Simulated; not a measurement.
SnS: stationary points along a deformation path

These are results of an electronic-structure code, DFT LDA, scalar-relativistic, plane waves, PAW, not measurements. The runs took a 420 eV cutoff, a Γ-centred 8×8×8 mesh and Gaussian smearing (0.05 eV). No spin polarisation. Energies are free energies at this smearing, counted from the undisturbed cell; pressure is positive in compression.

The undisturbed cell (as given, not relaxed at this level; it stands at -5.8 GPa; this form isn't the usual structure):

```
Sn S
1.0
     2.07400   -5.74000    0.00000
     2.07400    5.74000    0.00000
     0.00000    0.00000    4.17700
Sn S
2 2
Direct
  0.88000 0.12000 0.25000
  0.12000 0.88000 0.75000
  0.65100 0.34900 0.25000
  0.34900 0.65100 0.75000
```

At fixed volume and fractional coordinates, lengths along (0.000, 0.000, 1.000) are scaled against those across it; ρ is that ratio over its starting value. V = 24.863 Å³/atom. Δσ is the stress along the axis less the mean stress across it (compression positive).

```csv
ρ,ΔE (meV/atom),Δσ (GPa),space group
0.800,117.9,10.79,Cmcm
0.850,60.5,7.51,Cmcm
0.920,14.0,3.94,Cmcm
0.960,1.7,1.58,Cmcm
1.000,0.0,-0.76,Cmcm
1.050,10.8,-3.51,Cmcm
1.100,33.8,-6.01,Cmcm
1.200,107.3,-10.18,Cmcm
1.300,204.7,-13.17,Cmcm
```

**Question.** How does the stress give the slope of the energy, and where is the energy stationary?

**Answer.** Along the path d ln(length) is 2/3 d ln ρ on the axis and −1/3 d ln ρ across it, so dE/d ln ρ = −(2/3) V Δσ: the energy falls with ρ where Δσ is positive. Δσ vanishes or changes sign between ρ = 0.960 and 1.000, a minimum (near 0.99 by linear interpolation). Pairs of stationary points between two samples would go unseen, and could change a minimum read from distant neighbours into a maximum.

**Question.** Integrate that slope from ρ = 1 to 1.200 by the trapezoid rule.

**Answer.** With V/N in Å³ and 1 eV/Å³ = 160.2 GPa the slopes at ρ = 1.000, 1.050, 1.100, 1.200 are 79, 363, 622, 1053 meV/atom per unit of ln ρ. The steps add 10.8 + 22.9 + 72.9 = 106.6 meV/atom, against 107.3 from the energies; the trapezoid rule misses the curvature of the slope within each step.

Forces appear on the atoms along this scan, and letting them relax would lower the energy and soften the response. The gap closes along the scan, which can put kinks into the curve.

Cost: 9 runs of about 2.5 core-minutes in all, on Intel Xeon Processor @ 2.70GHz (shared hosts).